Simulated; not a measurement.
## MnGa4: how the k-point mesh moves the results

Theory: DFT PBE, scalar-relativistic, plane waves, PAW.

```
Mn Ga
1.0
    -2.68248    2.75669    2.69512
     2.76366   -2.74381    2.76342
     2.66334    2.72467   -2.68224
Mn Ga
1 4
Direct
  0.97337 0.00827 0.99066
  0.04358 0.02848 0.52292
  0.02232 0.49980 0.01768
  0.51699 0.98148 0.01349
  0.50934 0.49376 0.47263
```

* plane-wave cutoff: 420 eV
* occupation rule: Gaussian smearing, 0.1 eV
* list of starting moments (μB, in atom order): 0.69 0 0 0 0
* check for lower electronic states after the SCF: on

The atoms stay fixed while the k-point mesh is varied. ΔE is the energy extrapolated to zero smearing, less that of the reference run (8×8×8). The cell was strained and its atoms displaced at random, so that forces don't vanish. The meshes are Γ-centred. Pressure is positive in compression.

Times are rough; the reference took 2.3 min on 1 thread of Intel(R) Xeon(R) 6975P-C (Granite Rapids), on a shared host, peak memory 1.3 GiB.

```tsv
mesh	ΔE (meV/atom)	P (GPa)	largest change of a force component (eV/Å)	cell moment (μB)	irreducible points	wall time (s)
1×1×1	2439	31.36	2.281	1.00	1	4.8
2×2×2	-79.8	8.86	0.195	0.25	8	3.2
4×4×4	3.45	11.29	0.022	0.85	36	19
6×6×6	-1.05	10.91	0.009	0.49	112	62
8×8×8	0.00	11.06	0.000	0.67	260	140
```

The check for lower electronic states wasn't made in the run 1×1×1. Moments started parallel; other magnetic orders weren't tried and can lie lower.